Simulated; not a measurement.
Input file:

```yaml
crystal:
  lattice:
    - [11.7, 0.0, 0.0]
    - [0.0, 9.3, 0.0]
    - [0.0, 0.0, 5.1078325593]
  atoms:
    - { symbol: Ag, position: [0.3854011926, 0.5, 0.0], spin: 0.5 }
    - { symbol: Br, position: [0.3854011926, 0.5, 0.5], spin: 0.5 }
    - { symbol: Br, position: [0.6145988074, 0.5, 0.0], spin: 0.5 }
    - { symbol: Ag, position: [0.6145988074, 0.5, 0.5], spin: 0.5 }
basis:
  ecutwfc: 420
kpoints:
  mp_grid: { grid: [1, 1, 13] }
hamiltonian:
  xc: pbesol
scf:
  occupations: { method: gaussian, width: 0.05 }
output:
  forces: true
  stress: true
  eigenvalues: true
  populations: true
  write_density: true
  write_potential: true
  elf: true
  volumetric_format: npy
magnetization:
  spin_polarized: true
relax:
  adjacent_minimum: "off"
  f_tol: 0.01
  max_steps: 45
  cell: { fix: [a, b, alpha, beta, gamma], stress_tol: 0.03 }
```

Run as
```bash
dft run input.yaml --threads 2 --pin off --max-ram 5120MiB --backend cpu --events-out ev --progress --plain --runs-dir out
```

All numbers below come from an electronic-structure code, DFT PBEsol, scalar-relativistic, plane waves, PAW.

Abridged output:

```
Pseudopotentials: kind: paw
Pseudopotential: Ag, paw, valence charge 19, recommended cutoff 420 eV (normal)
Pseudopotential: Br, paw, valence charge 7, recommended cutoff 420 eV (normal)
Functional definition: PBEsol
Crystal: 4 atoms, lattice volume = 555.783 Å³
Basis set: ecut = 420 eV, 10885 PW (Γ), exchange–correlation on 160×128×72 points (8 copies of the dense FFT grid, shifted against one another)
Bands: 33, of which v1, the nominal top of the filled ones, is band 26 counted from 1 (25 counted from 0)
Symmetry: 8 space group operations
Space group: Pmma (ITA 51), of the structure as read, at distance tolerance 8.2e-5 Å
Magnetic group: BNS 51.289 (UNI 387), of the structure as read, at distance tolerance 8.2e-5 Å
k-points: 7 of 13
Initial density: superposition of atomic densities (neutral atoms: chi_scale 0, normalization atom)
Starting moments: Σ|m| = 2 μB on 4 of 4 sites
Initial wavefunctions: pseudopotential atomic-orbital guess
Functional: x = pbesol(κ = 0.804, μ = 0.12345679), c = pbesol(β = 0.046)
SCF iter   1: F=—  HF=-20517.658864 eV  |F-HF|=—  |Δ(HF+E_count)|=         —  Δρ=1.27e-2 (↑1.27e-2 ↓9.12e-3) dr2=1.53e0  dr2_m=4.60e-1  M=0.000 μB ∫|m|=0.168 μB  β_m=0.30  ethr=2.96e-3  ⟨swp⟩=1.0  Hψ=2779  notcnv=0
spin=Collinear: Resta preconditioning applied to the charge; magnetization (m = ρ↑ − ρ↓) channel mixes plain (no charge-response kernel on spin).
SCF iter   2: F=—  HF=-20517.340647 eV  |F-HF|=—  |Δ(HF+E_count)|=   3.18e-1  Δρ=7.37e-3 (↑7.22e-3 ↓7.37e-3) dr2=3.40e-1  dr2_m=2.34e-1  M=0.000 μB ∫|m|=0.129 μB  β_m=0.30  ethr=2.94e-3  ⟨swp⟩=2.4  Hψ=727  notcnv=0
SCF iter   3: F=—  HF=-20517.281248 eV  |F-HF|=—  |Δ(HF+E_count)|=   5.94e-2  Δρ=5.52e-3 (↑4.61e-3 ↓5.52e-3) dr2=4.33e-2  dr2_m=1.20e-1  M=0.000 μB ∫|m|=0.100 μB  β_m=0.30  ethr=6.54e-4  ⟨swp⟩=3.0  Hψ=881  notcnv=0  defer=30
SCF iter   4: F=—  HF=-20517.293875 eV  |F-HF|=—  |Δ(HF+E_count)|=   1.26e-2  Δρ=3.65e-3 (↑3.65e-3 ↓3.36e-3) dr2=6.24e-3  dr2_m=6.12e-2  M=0.000 μB ∫|m|=0.077 μB  β_m=0.30  ethr=8.32e-5  ⟨swp⟩=2.4  Hψ=789  notcnv=0  defer=30
SCF iter   5: F=—  HF=-20517.304928 eV  |F-HF|=—  |Δ(HF+E_count)|=   1.11e-2  Δρ=2.50e-3 (↑2.50e-3 ↓2.47e-3) dr2=5.35e-4  dr2_m=3.13e-2  M=0.000 μB ∫|m|=0.059 μB  β_m=0.30  ethr=1.20e-5  ⟨swp⟩=2.0  Hψ=666  notcnv=0  defer=30
SCF iter   6: F=—  HF=-20517.310346 eV  |F-HF|=—  |Δ(HF+E_count)|=   5.42e-3  Δρ=1.79e-3 (↑1.79e-3 ↓1.77e-3) dr2=1.28e-4  dr2_m=1.61e-2  M=0.000 μB ∫|m|=0.046 μB  β_m=0.30  ethr=1.03e-6  ⟨swp⟩=2.3  Hψ=680  notcnv=0  defer=30
SCF iter   7: F=—  HF=-20517.313147 eV  |F-HF|=—  |Δ(HF+E_count)|=   2.80e-3  Δρ=1.28e-3 (↑1.28e-3 ↓1.28e-3) dr2=7.58e-6  dr2_m=8.32e-3  M=0.000 μB ∫|m|=0.035 μB  β_m=0.30  ethr=2.47e-7  ⟨swp⟩=2.0  Hψ=684  notcnv=0  defer=30
Mixer restart at iter 7: flushing history
spin-set hold released at iteration 7 (site moments contracting): the magnetisation degrees of freedom join the quasi-Newton model from the next iteration; the mixer history was flushed
SCF iter   8: F=—  HF=-20517.314633 eV  |F-HF|=—  |Δ(HF+E_count)|=   1.49e-3  Δρ=9.21e-4 (↑9.21e-4 ↓9.20e-4) dr2=3.05e-6  dr2_m=4.32e-3  M=0.000 μB ∫|m|=0.027 μB  β_m=0.65  ethr=1.46e-8  ⟨swp⟩=2.5  Hψ=920  notcnv=0  defer=30
SCF iter   9: F=—  HF=-20517.316157 eV  |F-HF|=—  |Δ(HF+E_count)|=   1.52e-3  Δρ=2.50e-5 (↑2.50e-5 ↓2.34e-5) dr2=2.34e-7  dr2_m=2.97e-6  M=0.000 μB ∫|m|=0.003 μB  β_m=0.82  ethr=5.87e-9  ⟨swp⟩=3.0  Hψ=1048  notcnv=0  defer=30
SCF iter  10: F=—  HF=-20517.316104 eV  |F-HF|=—  |Δ(HF+E_count)|=   5.30e-5  Δρ=9.55e-6 (↑8.75e-6 ↓9.55e-6) dr2=9.15e-8  dr2_m=4.17e-7  M=0.000 μB ∫|m|=0.001 μB  β_m=0.91  ethr=1.92e-10  ⟨swp⟩=17.0  Hψ=3931  notcnv=0
SCF iter  11: F=—  HF=-20517.316105 eV  |F-HF|=—  |Δ(HF+E_count)|=   9.91e-7  Δρ=3.08e-6 (↑3.08e-6 ↓1.93e-6) dr2=2.04e-7  dr2_m=6.43e-9  M=0.000 μB ∫|m|=0.000 μB  β_m=0.73  ethr=1.76e-10  ⟨swp⟩=10.9  Hψ=3415  notcnv=0
SCF iter  12: F=—  HF=-20517.316105 eV  |F-HF|=—  |Δ(HF+E_count)|=   4.74e-8  Δρ=4.89e-7 (↑4.89e-7 ↓4.38e-7) dr2=3.15e-9  dr2_m=2.64e-10  M=0.000 μB ∫|m|=0.000 μB  β_m=0.64  ethr=1.76e-10  ⟨swp⟩=7.9  Hψ=3128  notcnv=0
SCF iter  13: F=—  HF=-20517.316105 eV  |F-HF|=—  |Δ(HF+E_count)|=  6.77e-10  Δρ=1.61e-7 (↑1.61e-7 ↓1.52e-7) dr2=2.14e-11  dr2_m=1.19e-10  M=0.000 μB ∫|m|=0.000 μB  β_m=0.78  ethr=6.05e-12  ⟨swp⟩=7.0  Hψ=2448  notcnv=0
SCF iter  14: F=-20517.316105 eV  HF=-20517.316105 eV  |F-HF|=3.64e-12  |Δ(HF+E_count)|=  2.26e-10  Δρ=3.00e-8 (↑2.57e-8 ↓3.00e-8) dr2=2.06e-12  dr2_m=3.16e-12  M=0.000 μB ∫|m|=0.000 μB  ethr=1.00e-12  ⟨swp⟩=6.4  Hψ=2136  notcnv=0
WARN: the starting moments were not kept: the SCF closed with an absolute magnetisation of 2.1e-6 μB, where they sum to 2 μB in size (4 sites). That is at most 0.1 of that sum. Measured as dr2_m measures the in/out step, that magnetisation stands 2.2e-13 eV from none, at or under the dr2_threshold of 1.0e-7 eV: it is no larger than a step whose dr2_m would equal this threshold. The system may hold no moment; this SCF shows only that its start led to no more than that. To try another start: raise the starting moments (crystal.atoms[].spin, magnetization.per_species, magnetization.initial_magnetization, or on a non-collinear deck that types none of these the spinor_matrix: blocks that start it ...
SCF 1 converged in 14 iterations: F = -20517.316105 eV  dr2 = 2.06e-12
relax step   1: F+E_penalty+E_count = -20517.31610529 eV  Δ(F+E_penalty+E_count) = +0.000e0 eV  max|allowed force component| = 4.635e-1 eV/Å  Δτ_max = 0.0000 Å  P = +0.119 GPa  Ω = 555.783 Å³  fix = [a, b, alpha, beta, gamma]  reactions: a +0.385, b +0.003 GPa (14 SCF iters, accepted)
Crystal: 4 atoms, lattice volume = 555.459 Å³
Initial density: handed on by an earlier stage of this run
Starting moments: Σ|m| = 2 μB on 4 of 4 sites; this step starts from the density that it was given
Initial wavefunctions: those handed on with the density
SCF iter   1: F=—  HF=-20517.415130 eV  |F-HF|=—  |Δ(HF+E_count)|=         —  Δρ=1.83e-3 (↑1.83e-3 ↓1.62e-3) dr2=4.00e-2  dr2_m=8.53e-3  M=0.000 μB ∫|m|=0.047 μB  β_m=0.30  ethr=7.56e-5  ⟨swp⟩=1.7  Hψ=2429  notcnv=0
spin=Collinear: Resta preconditioning applied to the charge; magnetization (m = ρ↑ − ρ↓) channel mixes plain (no charge-response kernel on spin).
SCF iter   2: F=—  HF=-20517.410137 eV  |F-HF|=—  |Δ(HF+E_count)|=   4.99e-3  Δρ=1.22e-3 (↑1.22e-3 ↓1.15e-3) dr2=1.09e-2  dr2_m=4.47e-3  M=0.000 μB ∫|m|=0.036 μB  β_m=0.49  ethr=7.56e-5  ⟨swp⟩=2.1  Hψ=638  notcnv=0
SCF iter   3: F=—  HF=-20517.411417 eV  |F-HF|=—  |Δ(HF+E_count)|=   1.28e-3  Δρ=3.65e-4 (↑3.43e-4 ↓3.65e-4) dr2=4.09e-4  dr2_m=4.56e-4  M=0.000 μB ∫|m|=0.013 μB  β_m=0.65  ethr=2.10e-5  ⟨swp⟩=2.1  Hψ=681  notcnv=0
SCF iter   4: F=—  HF=-20517.411929 eV  |F-HF|=—  |Δ(HF+E_count)|=   5.12e-4  Δρ=8.29e-5 (↑7.87e-5 ↓8.29e-5) dr2=1.02e-4  dr2_m=6.10e-6  M=0.000 μB ∫|m|=0.002 μB  β_m=0.56  ethr=7.86e-7  ⟨swp⟩=2.0  Hψ=714  notcnv=0
SCF iter   5: F=—  HF=-20517.411983 eV  |F-HF|=—  |Δ(HF+E_count)|=   5.37e-5  Δρ=2.26e-5 (↑2.16e-5 ↓2.26e-5) dr2=2.77e-6  dr2_m=1.62e-6  M=0.000 μB ∫|m|=0.001 μB  β_m=0.76  ethr=1.96e-7  ⟨swp⟩=2.1  Hψ=793  notcnv=0
   ...
SCF iter   1: F=—  HF=-20517.829036 eV  |F-HF|=—  |Δ(HF+E_count)|=         —  Δρ=9.71e-4 (↑9.31e-4 ↓9.71e-4) dr2=8.03e-3  dr2_m=2.02e-3  M=0.000 μB ∫|m|=0.025 μB  β_m=0.30  ethr=1.46e-5  ⟨swp⟩=3.0  Hψ=2603  notcnv=0
spin=Collinear: Resta preconditioning applied to the charge; magnetization (m = ρ↑ − ρ↓) channel mixes plain (no charge-response kernel on spin).
SCF iter   2: F=—  HF=-20517.828267 eV  |F-HF|=—  |Δ(HF+E_count)|=   7.69e-4  Δρ=6.42e-4 (↑6.41e-4 ↓6.42e-4) dr2=1.95e-3  dr2_m=1.06e-3  M=0.000 μB ∫|m|=0.019 μB  β_m=0.47  ethr=1.46e-5  ⟨swp⟩=2.2  Hψ=658  notcnv=0
SCF iter   3: F=—  HF=-20517.828680 eV  |F-HF|=—  |Δ(HF+E_count)|=   4.13e-4  Δρ=2.48e-4 (↑2.48e-4 ↓2.16e-4) dr2=2.21e-4  dr2_m=1.52e-4  M=0.000 μB ∫|m|=0.008 μB  β_m=0.55  ethr=3.76e-6  ⟨swp⟩=1.6  Hψ=582  notcnv=0
SCF iter   4: F=—  HF=-20517.828877 eV  |F-HF|=—  |Δ(HF+E_count)|=   1.97e-4  Δρ=3.80e-5 (↑3.80e-5 ↓3.38e-5) dr2=7.65e-6  dr2_m=3.91e-6  M=0.000 μB ∫|m|=0.002 μB  β_m=0.58  ethr=4.25e-7  ⟨swp⟩=2.0  Hψ=700  notcnv=0
SCF iter   5: F=—  HF=-20517.828884 eV  |F-HF|=—  |Δ(HF+E_count)|=   7.05e-6  Δρ=1.21e-5 (↑1.15e-5 ↓1.21e-5) dr2=6.81e-7  dr2_m=3.97e-7  M=0.000 μB ∫|m|=0.001 μB  β_m=0.70  ethr=1.47e-8  ⟨swp⟩=2.0  Hψ=700  notcnv=0
SCF iter   6: F=-20517.828885 eV  HF=-20517.828885 eV  |F-HF|=3.27e-8  |Δ(HF+E_count)|=   1.16e-6  Δρ=2.78e-6 (↑2.45e-6 ↓2.78e-6) dr2=6.56e-8  dr2_m=1.76e-8  M=0.000 μB ∫|m|=0.000 μB  β_m=0.71  ethr=4.50e-10  ⟨swp⟩=13.1  Hψ=3674  notcnv=0
SCF iter   7: F=-20517.828885 eV  HF=-20517.828885 eV  |F-HF|=3.30e-9  |Δ(HF+E_count)|=   6.24e-8  Δρ=5.31e-7 (↑5.31e-7 ↓4.46e-7) dr2=1.61e-9  dr2_m=5.55e-10  M=0.000 μB ∫|m|=0.000 μB  β_m=0.83  ethr=1.26e-10  ⟨swp⟩=6.9  Hψ=2989  notcnv=0
SCF iter   8: F=-20517.828885 eV  HF=-20517.828885 eV  |F-HF|=4.37e-11  |Δ(HF+E_count)|=   3.77e-9  Δρ=1.05e-7 (↑1.05e-7 ↓5.87e-8) dr2=5.54e-11  dr2_m=1.85e-11  M=0.000 μB ∫|m|=0.000 μB  ethr=3.09e-12  ⟨swp⟩=5.7  Hψ=2492  notcnv=0
the starting moments were not kept: the SCF closed with an absolute magnetisation of 4.5e-6 μB, where they sum to 2 μB in size (4 sites). That is at most 0.1 of that sum. Measured as dr2_m measures the in/out step, that magnetisation stands 1.6e-12 eV from none, at or under the dr2_threshold of 2.3e-7 eV: it is no larger than a step whose dr2_m would equal this threshold.
SCF 8 converged in 8 iterations: F = -20517.828885 eV  dr2 = 5.54e-11
relax step   8: F+E_penalty+E_count = -20517.82888546 eV  Δ(F+E_penalty+E_count) = -2.675e-3 eV  max|allowed force component| = 1.664e-1 eV/Å  Δτ_max = 0.0783 Å  P = -0.092 GPa  Ω = 490.670 Å³  energy of the carried Pulay correction = +2.295e-3 eV  fix = [a, b, alpha, beta, gamma]  reactions: a -0.218, b +0.004 GPa (8 SCF iters, dr2 threshold 2.34e-7 eV, accepted)
Crystal: 4 atoms, lattice volume = 494.788 Å³
Basis set: ecut = 420 eV, 9663 PW (Γ), exchange–correlation on 160×128×72 points (8 copies of the dense FFT grid, shifted against one another)
SCF iter   1: F=—  HF=-20517.836075 eV  |F-HF|=—  |Δ(HF+E_count)|=         —  Δρ=4.46e-4 (↑4.24e-4 ↓4.46e-4) dr2=1.91e-3  dr2_m=3.73e-4  M=0.000 μB ∫|m|=0.013 μB  β_m=0.30  ethr=3.42e-6  ⟨swp⟩=2.4  Hψ=2566  notcnv=0
spin=Collinear: Resta preconditioning applied to the charge; magnetization (m = ρ↑ − ρ↓) channel mixes plain (no charge-response kernel on spin).
SCF iter   2: F=—  HF=-20517.835895 eV  |F-HF|=—  |Δ(HF+E_count)|=   1.80e-4  Δρ=3.04e-4 (↑3.04e-4 ↓3.00e-4) dr2=5.60e-4  dr2_m=2.01e-4  M=0.000 μB ∫|m|=0.009 μB  β_m=0.50  ethr=3.42e-6  ⟨swp⟩=1.5  Hψ=512  notcnv=0
SCF iter   3: F=—  HF=-20517.835978 eV  |F-HF|=—  |Δ(HF+E_count)|=   8.39e-5  Δρ=1.01e-4 (↑1.01e-4 ↓8.12e-5) dr2=3.66e-5  dr2_m=2.24e-5  M=0.000 μB ∫|m|=0.004 μB  β_m=0.58  ethr=1.08e-6  ⟨swp⟩=2.4  Hψ=714  notcnv=0
SCF iter   4: F=—  HF=-20517.836102 eV  |F-HF|=—  |Δ(HF+E_count)|=   1.24e-4  Δρ=1.85e-5 (↑1.76e-5 ↓1.85e-5) dr2=1.92e-6  dr2_m=9.84e-7  M=0.000 μB ∫|m|=0.001 μB  β_m=0.59  ethr=7.04e-8  ⟨swp⟩=2.0  Hψ=710  notcnv=0
SCF iter   5: F=-20517.836104 eV  HF=-20517.836104 eV  |F-HF|=2.17e-7  |Δ(HF+E_count)|=   1.82e-6  Δρ=6.23e-6 (↑5.95e-6 ↓6.23e-6) dr2=1.79e-7  dr2_m=1.06e-7  M=0.000 μB ∫|m|=0.000 μB  β_m=0.71  ethr=7.69e-10  ⟨swp⟩=14.1  Hψ=3781  notcnv=0
SCF iter   6: F=-20517.836104 eV  HF=-20517.836104 eV  |F-HF|=1.53e-9  |Δ(HF+E_count)|=   2.90e-7  Δρ=1.68e-6 (↑1.65e-6 ↓1.68e-6) dr2=2.51e-8  dr2_m=5.85e-9  M=0.000 μB ∫|m|=0.000 μB  β_m=0.70  ethr=3.44e-10  ⟨swp⟩=7.4  Hψ=3220  notcnv=0
SCF iter   7: F=-20517.836104 eV  HF=-20517.836104 eV  |F-HF|=7.20e-10  |Δ(HF+E_count)|=   1.50e-8  Δρ=2.97e-7 (↑2.97e-7 ↓2.66e-7) dr2=5.28e-10  dr2_m=1.92e-10  M=0.000 μB ∫|m|=0.000 μB  ethr=4.83e-11  ⟨swp⟩=6.4  Hψ=2802  notcnv=0
the starting moments were not kept: the SCF closed with an absolute magnetisation of 1.9e-5 μB, where they sum to 2 μB in size (4 sites). That is at most 0.1 of that sum. Measured as dr2_m measures the in/out step, that magnetisation stands 1.5e-11 eV from none, at or under the dr2_threshold of 4.0e-7 eV: it is no larger than a step whose dr2_m would equal this threshold.
SCF 9 converged in 7 iterations: F = -20517.836104 eV  dr2 = 5.28e-10
relax step   9: F+E_penalty+E_count = -20517.83610412 eV  Δ(F+E_penalty+E_count) = -7.219e-3 eV  max|allowed force component| = 8.647e-3 eV/Å  Δτ_max = 0.0450 Å  P = +0.001 GPa  Ω = 494.788 Å³  energy of the carried Pulay correction = +2.142e-3 eV  fix = [a, b, alpha, beta, gamma]  reactions: a -0.007, b +0.004 GPa (7 SCF iters, dr2 threshold 4.00e-7 eV, accepted)
Basis set: ecut = 420 eV, 9663 PW (Γ), exchange–correlation on 160×128×64 points (8 copies of the dense FFT grid, shifted against one another)
Initial wavefunctions: pseudopotential atomic-orbital guess (no wavefunctions were taken with the density)
SCF iter   1: F=—  HF=-20517.833900 eV  |F-HF|=—  |Δ(HF+E_count)|=         —  Δρ=4.64e-5 (↑4.64e-5 ↓4.64e-5) dr2=5.27e-6  dr2_m=1.92e-10  M=0.000 μB ∫|m|=0.000 μB  β_m=0.30  ethr=3.72e-6  ⟨swp⟩=3.1  Hψ=3546  notcnv=0
spin=Collinear: Resta preconditioning applied to the charge; magnetization (m = ρ↑ − ρ↓) channel mixes plain (no charge-response kernel on spin).
SCF iter   2: F=—  HF=-20517.833905 eV  |F-HF|=—  |Δ(HF+E_count)|=   4.30e-6  Δρ=3.16e-5 (↑3.16e-5 ↓3.16e-5) dr2=2.33e-6  dr2_m=1.10e-10  M=0.000 μB ∫|m|=0.000 μB  β_m=0.54  ethr=1.01e-8  ⟨swp⟩=2.6  Hψ=772  notcnv=0
SCF iter   3: F=—  HF=-20517.834007 eV  |F-HF|=—  |Δ(HF+E_count)|=   1.02e-4  Δρ=7.62e-6 (↑7.62e-6 ↓7.61e-6) dr2=2.66e-7  dr2_m=1.36e-11  M=0.000 μB ∫|m|=0.000 μB  β_m=0.53  ethr=4.47e-9  ⟨swp⟩=2.1  Hψ=716  notcnv=0
SCF iter   4: F=—  HF=-20517.834007 eV  |F-HF|=—  |Δ(HF+E_count)|=   1.98e-7  Δρ=1.17e-6 (↑1.16e-6 ↓1.17e-6) dr2=5.81e-9  dr2_m=2.34e-12  M=0.000 μB ∫|m|=0.000 μB  β_m=0.60  ethr=5.11e-10  ⟨swp⟩=2.7  Hψ=786  notcnv=0
SCF iter   5: F=—  HF=-20517.834007 eV  |F-HF|=—  |Δ(HF+E_count)|=   7.06e-9  Δρ=2.74e-7 (↑2.74e-7 ↓2.74e-7) dr2=4.60e-10  dr2_m=4.72e-13  M=0.000 μB ∫|m|=0.000 μB  β_m=0.72  ethr=1.12e-11  ⟨swp⟩=2.0  Hψ=692  notcnv=0
SCF iter   6: F=—  HF=-20517.834007 eV  |F-HF|=—  |Δ(HF+E_count)|=   1.66e-9  Δρ=5.00e-8 (↑4.90e-8 ↓5.00e-8) dr2=2.65e-11  dr2_m=4.69e-14  M=0.000 μB ∫|m|=0.000 μB  β_m=0.71  ethr=1.00e-12  ⟨swp⟩=2.0  Hψ=690  notcnv=0
SCF iter   7: F=-20517.834007 eV  HF=-20517.834007 eV  |F-HF|=2.18e-11  |Δ(HF+E_count)|=  2.91e-11  Δρ=7.65e-9 (↑7.57e-9 ↓7.65e-9) dr2=6.17e-13  dr2_m=7.33e-15  M=0.000 μB ∫|m|=0.000 μB  ethr=1.00e-12  ⟨swp⟩=7.1  Hψ=2243  notcnv=0
the starting moments were not kept: the SCF closed with an absolute magnetisation of 1.2e-7 μB, where they sum to 2 μB in size (4 sites). That is at most 0.1 of that sum. Measured as dr2_m measures the in/out step, that magnetisation stands 8.7e-16 eV from none, at or under the dr2_threshold of 1.4e-11 eV: it is no larger than a step whose dr2_m would equal this threshold.
SCF 10 converged in 7 iterations: F = -20517.834007 eV  dr2 = 6.17e-13
WARN: The output density's exchange-correlation potential varies sharply where the density is thin. Do not read a vacuum level from v_tot or v_xc, or from such a field of the output density. On a cell that repeats whose density bears no net charge and no dipole along the vacuum's axis use v_es (v_loc + v_h of the components); under efield.dipole_correction with no amplitude use v_es + v_field, which holds any external_charges[].barrier, or the levels of the report's work_function block, which leave it out; under a non-zero efield.amplitude the vacuum is tilted and has no level; on a cell that repeats and bears such a dipole with no correction it is tilted too, and efield.dipole_correction wi ...
SCF converged after 7 iterations
Magnetization: 0.0000 μB (26.0000 up, 26.0000 down)
Absolute magnetization: 0.0000 μB (∫|ρ↑−ρ↓|, with the PAW one-centre terms)
Spin contamination: 0.0000 ħ² per cell (⟨S²⟩ above its minimum at these occupations)
Per-site moments (μB) at R_I (Å): [(-5.06589058e-9, 1.06475972), (-1.03230689e-8, 1.06475972), (-1.03230688e-8, 1.06475972), (-5.06589059e-9, 1.06475972)]
Free energy (F): -20517.834007 eV
Harris-Foulkes:  -20517.834007 eV  (|F-HF|=2.18e-11)
Internal energy: -20517.834007 eV  (E = F + TS)
E sigma→0 (E₀):  -20517.834007 eV
Fermi energy:    -2.163648 eV
--- Per-component energies (eV) ---
  E_band       = -1320.237125
  E_kinetic    = 1321.968061
  E_local      = -18331.272120  (includes V_loc(G=0)·N_el)
  E_nonlocal   = 310.908445
  E_hartree    = 8450.905088
  E_xc         = -885.897987
  E_vxc        = -670.304514  (∫ρ·V_xc dr)
  E_paw        = -12079.888876  (= ΣΔE_a)
  E_vpaw       = -853.347765  (= ΣTr[D̂ρ^β])
  E_aug_tail   = 0.000586  (compensation charges beyond the density's cutoff)
  E_ewald      = 694.612778
  E_core_change = 0.830019  (= ΣΔE_core)
  E_smearing   =  0.000000  (= −TS)
--- Forces (eV/Å), atoms counted from 1 ---
  atom   1  Ag    -0.00189740     0.00000000     0.00000000
  atom   2  Br     0.00822088     0.00000000     0.00000000
  atom   3  Br    -0.00822088     0.00000000     0.00000000
  atom   4  Ag     0.00189740     0.00000000     0.00000000
--- Stress (GPa, compression-positive) ---
       -0.006373       0.000000       0.000000
        0.000000       0.003319       0.000000
        0.000000       0.000000       0.005717
  P = ⅓ Tr σ = 0.0009 GPa (0.009 kbar)
--- Band table (eV; the first three rows and the last of 14) ---
  k-point 0 ↑: bands = ["-93.5538", "-93.5418", "-57.1839", "-57.1012", "-57.0830", "-57.0707", "-57.0622", "-57.0571", "-17.6401", "-17.5405", "-7.8449", "-7.7193", "-7.6124", "-7.5421", "-6.5398", "-6.3774", "-6.1642", "-5.7896", "-5.6794", "-5.6565", "-5.3651", "-5.3212", "-5.2625", "-4.4273", "-3.6164", "-2.9753", "-1.3520", "0.3612", "1.2919", "2.2044", "2.7740", "3.0483", "3.0718"]
  k-point 1 ↑: bands = ["-93.5536", "-93.5420", "-57.1832", "-57.1050", "-57.0801", "-57.0705", "-57.0620", "-57.0573", "-17.6331", "-17.5373", "-7.9138", "-7.8199", "-7.5692", "-7.3191", "-6.6364", "-6.2638", "-6.1826", "-5.8139", "-5.7850", "-5.7621", "-5.3908", "-5.2689", "-5.1821", "-4.4304", "-3.6559", "-3.1229", "-1.2582", "0.5586", "1.2921", "2.2408", "2.8164", "3.0408", "3.1903"]
  k-point 2 ↑: bands = ["-93.5531", "-93.5425", "-57.1811", "-57.1129", "-57.0749", "-57.0700", "-57.0615", "-57.0579", "-17.6135", "-17.5285", "-8.1291", "-7.7462", "-7.4420", "-7.0203", "-6.7599", "-6.2652", "-6.1617", "-6.0936", "-5.8691", "-5.7738", "-5.4571", "-5.2855", "-4.9515", "-4.4368", "-3.7739", "-3.4986", "-1.0166", "1.0808", "1.2963", "2.3484", "2.8261", "2.9358", "3.5832"]
  k-point 6 ↓: bands = ["-93.5485", "-93.5471", "-57.1591", "-57.1507", "-57.0648", "-57.0631", "-57.0609", "-57.0600", "-17.5058", "-17.4959", "-8.1862", "-7.9482", "-6.9795", "-6.9030", "-6.8344", "-6.7688", "-6.1238", "-5.7451", "-5.7202", "-5.6663", "-5.4560", "-5.4289", "-5.2078", "-4.8733", "-4.3801", "-4.3789", "0.5973", "1.0273", "1.7011", "2.0062", "3.4229", "3.8529", "3.9300"]
--- Relaxed structure (9 steps of the walk, 8 accepted, 1 SCFs on fresh bases) ---
  F+E_penalty+E_count = -20517.83400671 eV   max|allowed force component| = 8.221e-3 eV/Å   (the final SCF, on the basis selected at the relaxed cell)
  cell:  # Å, volume = 494.7877 Å³
    - [11.7, 0.0, 0.0]
    - [0.0, 9.3, 0.0]
    - [0.0, 0.0, 4.54726343]
  atoms:
    - { symbol: Ag, position: [0.43363294, 0.5, 0.0] }
    - { symbol: Br, position: [0.32918526, 0.5, 0.5] }
    - { symbol: Br, position: [0.67081473, 0.5, 0.0] }
    - { symbol: Ag, position: [0.56636705, 0.5, 0.5] }
--- Löwdin populations: 4 sites ---
  site symbol q [e]    m [muB]
     0     Ag     18.4873     0.0000
     1     Br      7.3931     0.0000
     2     Br      7.3931     0.0000
     3     Ag     18.4873     0.0000
  spilling = 0.004599 (of n_electrons = 52.000000)
```

The relaxation met its thresholds.

It took 3.6 min on 2 threads of Arm Neoverse N1 (shared host), peak memory 0.82 GiB.